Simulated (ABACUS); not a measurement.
The system is VSe2.

```
Se V
1.0
     3.35500    0.00000    0.00000
    -1.67750    2.90552    0.00000
     0.00000    0.00000    6.13400
Se V
2 1
Direct
  0.66667 0.33333 0.75000
  0.33333 0.66667 0.25000
  0.00000 0.00000 0.00000
```

```yaml
Program: ABACUS 3.10.1
Task: single point
Functional: PBE
Potentials_or_basis: PseudoDojo NC SR 0.4.1 PBE standard
Cutoff: 1184 eV
Density_cutoff: 4735 eV
Basis: plane waves
k_mesh: 9 × 9 × 5
Occupations: fermi-dirac, width 0.05 eV
Spin: collinear spin, ferromagnetic start
Starting_moments: "[0.0, 0.0, 2.0] μB"
```

On this cell: pressure 3.2 GPa; largest force 0.366 eV/Å; net moment 0.76 μB per cell; band gap on the k mesh none (metal or under the smearing width).

The same run follows on a disturbed copy (atoms moved at random, drawn with an rms of 0.05 Å):

```
Se V
1.0
     3.35500    0.00000    0.00000
    -1.67750    2.90552    0.00000
     0.00000    0.00000    6.13400
Se V
2 1
Direct
  0.66812 0.31242 0.75571
  0.33643 0.66243 0.24805
  0.01319 0.00312 0.99126
```

**Question.** What changes?

**Answer.** The energy (extrapolated to zero smearing) moves by +24.5 meV/atom; pressure 5.0 GPa; largest force 1.338 eV/Å; net moment 0.78 μB per cell; band gap on the k mesh none (metal or under the smearing width).

Forces in eV/Å, atoms in the order of the input:
```
Se  -0.047  0.368 -1.286
Se   0.087 -0.039  0.175
V   -0.040 -0.329  1.111
```

Stress tensor (GPa, compression positive):
```
 4.66 -0.12  0.51
-0.12  3.31 -1.52
 0.51 -1.52  7.15
```

Caveats: this functional lacks dispersion, which binds the layers, so the pressure and a relaxed spacing across them are unreliable (some runs).

Of two timed runs behind this (PBE single point; inputs of 3 atoms), the shorter took 40 s of wall time and the longer 2.6 min, on 4 MPI ranks of AMD EPYC 9R45 (Zen 5). Launch command: `OMP_NUM_THREADS=1 mpirun -np 4 abacus > log`. The hosts were shared with other jobs.
